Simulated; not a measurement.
## CaSi2: frozen-core PAW against all-electron methods

```
Ca Si
1.0
     3.85000    0.00000    0.00000
    -1.92500    3.33420    0.00000
     0.00000    0.00000    5.20000
Ca Si
1 2
Direct
  0.00000 0.00000 0.00000
  0.33333 0.66667 0.40000
  0.66667 0.33333 0.60000
```

Atom numbers follow the list: Ca1, Si2, Si3.

The geometry is COD entry 1536814, unchecked; take it as a test cell.

All numbers are computed: DFT, LDA, PAW with the program's default frozen-core files, scalar-relativistic; DFT, LDA, all-electron PAW with datasets made for the crystal, scalar-relativistic; DFT, LDA, all-electron LAPW, scalar-relativistic.

For PAW: a Γ-centred 11×11×7 k mesh, Fermi–Dirac smearing of 0.08 eV, cutoff 420 eV, no spin polarisation; the PAW files were made with PBE, and the program remakes their frozen cores for this functional. The crystal-made all-electron datasets (AE datasets) take a cutoff of 220 eV at this cell. LAPW targets a basis error of 0.5 meV/atom. The runs share mesh, smearing and spin set-up. Plane-wave (PAW) pressures include the program's estimate of the Pulay term.

Stress and pressure are positive in compression.

Levels count from the Fermi level.

```
                      quantity     PAW  AE datasets    LAPW
                pressure (GPa)   -4.73        -4.75   -4.75
               stress xx (GPa)   -3.42        -3.43   -3.43
               stress zz (GPa)   -7.34        -7.38   -7.38
        force on Si2, z (eV/Å)   0.830        0.833   0.833
highest filled level at Γ (eV)  -1.084       -1.085  -1.085
  lowest empty level at Γ (eV)   1.699        1.705   1.705
highest filled level at M (eV)  -0.173       -0.172  -0.172
  lowest empty level at M (eV)   0.655        0.656   0.656
highest filled level at A (eV)  -0.752       -0.751  -0.751
  lowest empty level at A (eV)   0.956        0.955   0.955
```

Cost: 3 timed runs behind this (inputs of 3 atoms) needed 18 to 45 s of wall time each, on one thread of Arm Neoverse V1. Launch command: `dft run input.yaml --threads 1 --pin off --max-ram 4096MiB --backend cpu --events-out ev --progress --plain --runs-dir out`. The hosts were shared, and the program was a development build.
